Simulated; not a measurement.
# MnAu4 (I4/m): equation of state

The task here is to estimate one member of a computed series from the others.

Method: DFT LDA, scalar-relativistic, plane waves, PAW.

### The structure to begin with

It takes space group I4/m (No. 87, tetragonal). Conventional cell: a = 6.365 Å, b = 6.365 Å, c = 3.917 Å, α = 90.00°, β = 90.00°, γ = 90.00°. Around Mn (site symmetry 4/m) lie 12 Au at 2.79 to 2.85 Å. Au (site symmetry m) has 9 Au at 2.78 to 2.91 Å and 3 Mn at 2.79 to 2.85 Å as nearest neighbours.

As a file:

```cif
data_structure
_symmetry_space_group_name_H-M 'P 1'
_symmetry_Int_Tables_number 1
_cell_length_a 4.9088
_cell_length_b 4.9088
_cell_length_c 4.9088
_cell_angle_alpha 99.162
_cell_angle_beta 99.162
_cell_angle_gamma 132.966
_cell_volume 79.37
loop_
_atom_site_label
_atom_site_type_symbol
_atom_site_fract_x
_atom_site_fract_y
_atom_site_fract_z
_atom_site_occupancy
Mn1 Mn 0.00000 0.00000 0.00000 1
Au1 Au 0.60178 0.79497 0.39675 1
Au2 Au 0.79497 0.39822 0.19318 1
Au3 Au 0.20503 0.60178 0.80682 1
Au4 Au 0.39822 0.20503 0.60325 1
```

This cell comes from an earlier session at LDA: 15.873 Å³/atom at 0.01 GPa, on a 12×12×12 mesh.

Volume factors to run: 0.980, 1.020, 0.960, 1.040.

Set-up of the first run:

File input.yaml:

```yaml
crystal:
  lattice:
    - [-3.1613642469, 3.1613642469, 1.9455672479]
    - [3.1613642469, -3.1613642469, 1.9455672479]
    - [3.1613642469, 3.1613642469, -1.9455672479]
  atoms:
    - { symbol: Mn, position: [0.0, 0.0, 0.0], spin: 4.13 }
    - { symbol: Au, position: [0.6017835129, 0.7949676677, 0.3967511806] }
    - { symbol: Au, position: [0.7949676677, 0.3982164871, 0.1931841548] }
    - { symbol: Au, position: [0.2050323323, 0.6017835129, 0.8068158452] }
    - { symbol: Au, position: [0.3982164871, 0.2050323323, 0.6032488194] }
basis:
  ecutwfc: 420
  ecutrho_ratio: 4
kpoints:
  mp_grid: { grid: [12, 12, 12] }
hamiltonian:
  xc: lda
scf:
  occupations: { method: gaussian, width: 0.05 }
output:
  forces: true
  stress: true
  eigenvalues: true
  populations: true
magnetization:
  spin_polarized: true
relax:
  f_tol: 0.01
  max_steps: 40
  cell: { stress_tol: 0.1, fix: [volume] }
```

Started as:

```
$ dft run input.yaml --threads 4 --pin off --max-ram 10240MiB --backend cpu --events-out ev --progress --plain --runs-dir out
```

Among the steps run: Scaling the volume by 0.980; Volume × 1.020; Scaling the volume by 0.960; At 1.040 of the relaxed volume.

One of the session's tables, all rows but one given; the rest of the session is left out.

It belongs to the step «The fit». 

```
volume (Å³/atom)  energy (meV/atom)  pressure (GPa)  moment of atom 1 (μB)
          15.238              15.83            8.33                   3.66
          15.556               3.81            3.91                   3.71
          15.873               0.00            0.01                   3.75
          16.190                  ?               ?                      ?
          16.508              13.36           -6.45                   3.83
```

**Question.** Estimate the row for volume (Å³/atom) = 16.190.

Worked estimate for «energy (meV/atom)». A straight line through the neighbours (15.873, 0.00) and (16.508, 13.36) gives 0.00 + (13.36 − 0.00) × (16.190 − 15.873) / (16.508 − 15.873) = 6.67; a parabola fitted to 3 rows on both sides gives 3.17.

**Answer.** energy (meV/atom): 3.47; pressure (GPa): -3.44; moment of atom 1 (μB): 3.79. In «energy (meV/atom)» the line misses by +3.20 and the parabola by -0.30.

Caveats from the session: Warnings in the runs' records: stability check not made.

Timing: 5 of the runs behind this (inputs of 5 atoms) needed 94 s to 3 min of wall time each (median 2.1 min), on 4 threads of Arm Neoverse V1. The hosts were shared with other jobs. The program was a development build.
